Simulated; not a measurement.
# Two inputs for Ca2MgWO6

This input was run with an electronic-structure code:

```yaml
crystal:
  lattice:
    - [5.4199, 0.0, 0.0]
    - [0.0, 5.5479, 0.0]
    - [-5.4075124891, 0.0, 7.7146900547]
  atoms:
    - { symbol: Ca, position: [0.7639983978, 0.9496245918, 0.7522966816] }
    - { symbol: Ca, position: [0.2360016022, 0.4496245918, 0.7477033184] }
    - { symbol: Ca, position: [0.2360016022, 0.0503754082, 0.2477033184] }
    - { symbol: Ca, position: [0.7639983978, 0.5503754082, 0.2522966816] }
    - { symbol: Mg, position: [0.0, 0.5, 0.0] }
    - { symbol: Mg, position: [0.0, 0.0, 0.5] }
    - { symbol: W, position: [0.5, 0.0, 0.0] }
    - { symbol: W, position: [0.5, 0.5, 0.5] }
    - { symbol: O, position: [0.1682127989, 0.1958315648, 0.9549993672] }
    - { symbol: O, position: [0.8317872011, 0.6958315648, 0.5450006328] }
    - { symbol: O, position: [0.8317872011, 0.8041684352, 0.0450006328] }
    - { symbol: O, position: [0.1682127989, 0.3041684352, 0.4549993672] }
    - { symbol: O, position: [0.2574746116, 0.7148905505, 0.9494155608] }
    - { symbol: O, position: [0.7425253884, 0.2148905505, 0.5505844392] }
    - { symbol: O, position: [0.7425253884, 0.2851094495, 0.0505844392] }
    - { symbol: O, position: [0.2574746116, 0.7851094495, 0.4494155608] }
    - { symbol: O, position: [0.649276438, 0.9716993613, 0.2407353974] }
    - { symbol: O, position: [0.350723562, 0.4716993613, 0.2592646026] }
    - { symbol: O, position: [0.350723562, 0.0283006387, 0.7592646026] }
    - { symbol: O, position: [0.649276438, 0.5283006387, 0.7407353974] }
kpoints:
  mp_grid: { grid: [5, 4, 3] }
scf:
  occupations: { method: fermi_dirac, width: 0.02 }
hamiltonian:
  xc: r2scan
  pseudopotentials: { kind: paw }
output:
  forces: true
  stress: true
  populations: true
  efg:
    quadrupole_moments_barn: { Ca: -0.0408, Mg: 0.1994, O: -0.02558 }
    contact_densities: true
basis:
  ecutwfc: "700 eV"
```

It converged. Of its output the block on the nuclei alone is shown, without the SCF iterations, energies, forces and stress (one atom of each set):

```
--- PAW observables at the nuclei: V_zz in 10²¹ V/m², potentials from the cell's mean, atoms counted from 1 ---
  atom   1  Ca V_zz =    -2.223240   η = 0.1688   by run symmetry: allowed   C_q = +2.1933 MHz
            electrostatic potential = -2217.690666 V   contact ρ = 41203.230623 e/Å³
  atom   5  Mg V_zz =    -0.220421   η = 0.8601   by run symmetry: allowed   C_q = -1.0628 MHz
            electrostatic potential = -1107.456854 V   contact ρ = 7781.603571 e/Å³
  atom   7  W  V_zz =    -2.974390   η = 0.7683   by run symmetry: allowed
            electrostatic potential = -14801.650379 V   contact ρ = 8818122.514530 e/Å³
  atom   9  O  V_zz =    -1.435505   η = 0.4750   by run symmetry: allowed   C_q = +0.8879 MHz
            electrostatic potential = -625.737568 V   contact ρ = 2151.683133 e/Å³
  atom  13  O  V_zz =    -1.583262   η = 0.5795   by run symmetry: allowed   C_q = +0.9793 MHz
            electrostatic potential = -625.788489 V   contact ρ = 2151.642740 e/Å³
  atom  17  O  V_zz =    +1.276256   η = 0.5250   by run symmetry: allowed   C_q = -0.7894 MHz
            electrostatic potential = -625.813124 V   contact ρ = 2151.628883 e/Å³
```

Problem. Can these gradients be trusted, and how do they compare with a run on standard settings?

Solution. As results of these settings, within the limits told below. Against the standard input the change is `hamiltonian.xc`: pbe → r2scan; `basis.ecutwfc`: not typed → 700 eV. A site carries the number of its first atom; V_zz in 10²¹ V/m².

| site | V_zz standard | η standard | V_zz here | η here |
| --- | --- | --- | --- | --- |
| Ca | -2.15 | 0.17 | -2.22 | 0.17 |
| Mg | -0.23 | 0.81 | -0.22 | 0.86 |
| W | -3.10 | 0.68 | -2.97 | 0.77 |
| O9 | -1.29 | 0.37 | -1.44 | 0.47 |
| O13 | -1.46 | 0.46 | -1.58 | 0.58 |
| O17 | 1.08 | 0.72 | 1.28 | 0.53 |

The largest change of V_zz is on O17, from 1.08 to 1.28. In per cent, |V_zz| changes by +3 on Ca, -4 on W, +8 to +19 on O (all sites that start above 0.5). Where |V_zz| stays above 0.1, η moves most on O17, from 0.72 to 0.53. At these positions, which the reference run relaxed to, the changed run has forces up to 0.3 eV/Å, so its atoms aren't at their own equilibrium.

On the reference run: Without spin–orbit coupling the gradients at and beside W can be off by some per cent, at some sites by more.

Cost: of two timed runs behind this (inputs of 20 atoms), the shorter took 3.4 min of wall time and the longer 4.1 min, on one thread of AMD EPYC 7R43 (Zen 3). Launch command: `dft run input.yaml --threads 1 --pin off --max-ram 3072MiB --backend cpu --events-out ev --progress --plain --runs-dir out`. The hosts were shared with other jobs. The program was a development build.
